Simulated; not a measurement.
# Sn-119 Mössbauer parameters in BaSnS3

Cell: a Materials Project structure (computed, not necessarily an observed phase).

```
CELL_PARAMETERS angstrom
8.60847 0.00000 0.00000
0.00000 3.96019 0.00000
0.00000 0.00000 14.69782
ATOMIC_POSITIONS crystal
Ba 0.07653 0.75000 0.17388
Ba 0.42347 0.25000 0.67388
Ba 0.92347 0.25000 0.82612
Ba 0.57653 0.75000 0.32612
Sn 0.16722 0.25000 0.44359
Sn 0.83278 0.75000 0.55641
Sn 0.66722 0.25000 0.05641
Sn 0.33278 0.75000 0.94359
S 0.16329 0.25000 0.00235
S 0.33671 0.75000 0.50235
S 0.52750 0.25000 0.90020
S 0.97250 0.75000 0.40020
S 0.02750 0.25000 0.59980
S 0.78743 0.25000 0.20785
S 0.71257 0.75000 0.70785
S 0.28743 0.25000 0.29215
S 0.21257 0.75000 0.79215
S 0.83671 0.75000 0.99765
S 0.66329 0.25000 0.49765
S 0.47250 0.75000 0.09980
```

Atoms are numbered from 1 in the order listed; like atoms form one site, named after its first atom.

All values are calculated (DFT, PBE, plane waves and PAW, scalar-relativistic, 420 eV cutoff, Γ-centred 4×7×2 k-points, Fermi–Dirac smearing 0.02 eV), not measured.

Isomer shifts (against SnO₂) follow from the electron density at the nucleus, δ = α(ρ − ρ₀), with α = 0.099 mm s⁻¹ a₀³ and ρ₀ = 183191.44 a₀⁻³ from a line fitted to 8 measured compounds at this level of theory (rms miss 0.12 mm/s). ΔE_Q = ½eQV_zz(1 + η²/3)^½ with Q = -0.132 b for the 23.9 keV state.

Problem. Where do the absorption lines lie?

Solution. Sn (4 atoms a cell): δ = 1.15, |ΔE_Q| = 0.76 mm/s, a doublet at 0.77 and 1.53 mm/s.

The largest force is 0.3 eV/Å, so the atoms aren't at the calculated equilibrium and relaxing them would move these values. Without spin–orbit coupling (the program notes it for Sn) the gradients can shift by some per cent, and by up to a factor of two, as the program warns.

Run time: the run behind this (20 atoms in its input) took 2.2 min of wall time on one thread of Arm Neoverse V1. Launch command: `dft run input.yaml --threads 1 --pin off --max-ram 2560MiB --backend cpu --events-out ev --progress --plain --runs-dir out`. The host was shared, and the program was a development build.
